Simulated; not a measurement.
AlAgS₂: moving Ag off its site

AlAgS₂, P3m1, a = 3.500 Å, c = 6.840 Å (as given, not relaxed at this level: 3.4 GPa, forces to 1.05 eV/Å). The structure is a COD entry; whether it is the stable form wasn't checked. The program: PBE, PAW, 420 eV, Γ-centred 9×9×4 mesh on 4 atoms, Gaussian smearing 0.05 eV; no spin polarisation.

```
CELL_PARAMETERS angstrom
3.50000 0.00000 0.00000
-1.75000 3.03109 0.00000
0.00000 0.00000 6.84000
ATOMIC_POSITIONS crystal
Al 0.00000 0.00000 0.00000
Ag 0.33333 0.66667 0.54500
S 0.33333 0.66667 0.18600
S 0.66667 0.33333 0.81400
```

Atom 2 (Ag) moves by x along the unit vector (0.000, 0.000, -1.000), with its periodic images; all else is held. y is the free energy of the cell over the start, F the force along the path summed over the moved atoms.

```
  x (Å) y (meV) F (eV/Å)
-0.3000    317.8      1.79
-0.2250    196.7      1.44
-0.1500    102.0      1.08
-0.0750     35.3      0.69
 0.0000      0.0      0.24
 0.0750      2.0     -0.31
 0.1500        ?         ?
 0.2250    158.7     -1.92
 0.2625    240.9     -2.48
 0.3000    345.6     -3.12
```

Fit y = c1 x + c2 x² + c3 x³ to the energies of the other rows, give the force constant, and predict energy and force of the missing row.

Least squares on the rows shown. y = −234.14 x + 3627.8 x² + 3068.0 x³. The force constant is 2 c2 = 7.26 eV/Å², for the cell as given, at 3.4 GPa (for all images moving together, not for a lone atom). The force −dy/dx at the missing row is -1.06 eV/Å (computed -1.01). With a term in x⁴ added, the coefficient of x² becomes 3277, 10 % less, which shows how far this figure hangs on the form. At x = 0.1500 the fit asked for gives 56.9 meV. The run gave 50.5 meV, so the fit is 6.4 meV too high, within twice the rms miss on the fitted rows (4.6 meV).

Run times: 10 of the runs behind this (PBE single point; inputs of 4 atoms) took 2.6 to 2.9 s of wall time each (median 2.7 s), on one thread (processor not recorded). Launch command: `dft run input.yaml --threads 1 --pin off --max-ram 1228MiB --backend cpu --events-out ev --progress --plain --runs-dir out`. The program was a development build.
